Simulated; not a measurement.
Sensitivity of the gradients in CaB2H4O6 to the input

Cell: an entry of the Crystallography Open Database (COD) whose atoms were relaxed with PBE, the cell held.

Space group C2/c (No. 15); a = 10.0260, b = 9.5580, c = 4.4400 Å, β = 91.31°.

```
site  Wyckoff  site symmetry       x       y       z
  Ca       4e              2  0.5000  0.2890  0.2500
   B       8f              1  0.2082  0.9314  0.8111
  H7       8f              1  0.7040  0.7801  0.2253
 H11       8f              1  0.6158  0.0223  0.3710
 O15       8f              1  0.3587  0.9187  0.8026
 O19       8f              1  0.6431  0.2992  0.7045
 O23       8f              1  0.1660  0.9504  0.1232
```

One atom of each set is listed; the run and its k-mesh use a cell of 26 atoms with edges of 6.93, 6.93, 4.44 Å.

Reference run. Method: Kohn–Sham DFT, PBE, plane waves and PAW, scalar-relativistic, 420 eV cutoff, Γ-centred 4×4×6 k-points, Fermi–Dirac smearing 0.02 eV.

**Question.** The input is changed as follows: `basis.ecutwfc`: not typed → 300 eV; `basis.ecutrho_ratio`: not typed → 8; `kpoints.mp_grid.grid`: [4, 4, 6] → [2, 2, 3]. What happens to V_zz (10²¹ V/m²) and η?

**Answer.** 

| site | V_zz reference | η reference | V_zz changed | η changed |
| --- | --- | --- | --- | --- |
| Ca | 2.27 | 0.77 | 2.28 | 0.76 |
| B | 0.32 | 0.63 | 0.31 | 0.61 |
| H7 | 3.87 | 0.09 | 3.74 | 0.09 |
| H11 | 3.12 | 0.09 | 3.00 | 0.10 |
| O15 | 9.83 | 0.84 | 9.51 | 0.83 |
| O19 | 12.30 | 0.80 | 11.88 | 0.79 |
| O23 | 8.63 | 0.61 | 8.21 | 0.61 |

The largest change of V_zz is on O19, from 12.30 to 11.88. In per cent, |V_zz| changes by 0 on Ca, -4 to -3 on H, -5 to -3 on O (all sites that start above 0.5). New warnings: cutoff below recommended. In the changed run the cutoff of 300 eV lies below the one recommended for these PAW files and the k-mesh is coarser than the standard one, so its values aren't converged ones.

On the reference run: The entry's hydrogen positions were far off; the other atoms hardly move on relaxation.

Cost: of two timed runs behind this (inputs of 26 atoms), the shorter took 8 s of wall time and the longer 2.6 min, on one thread of Arm Neoverse V2. Launch command: `dft run input.yaml --threads 1 --pin off --max-ram 3072MiB --backend cpu --events-out ev --progress --plain --runs-dir out`. The hosts were shared, and the program was a development build.
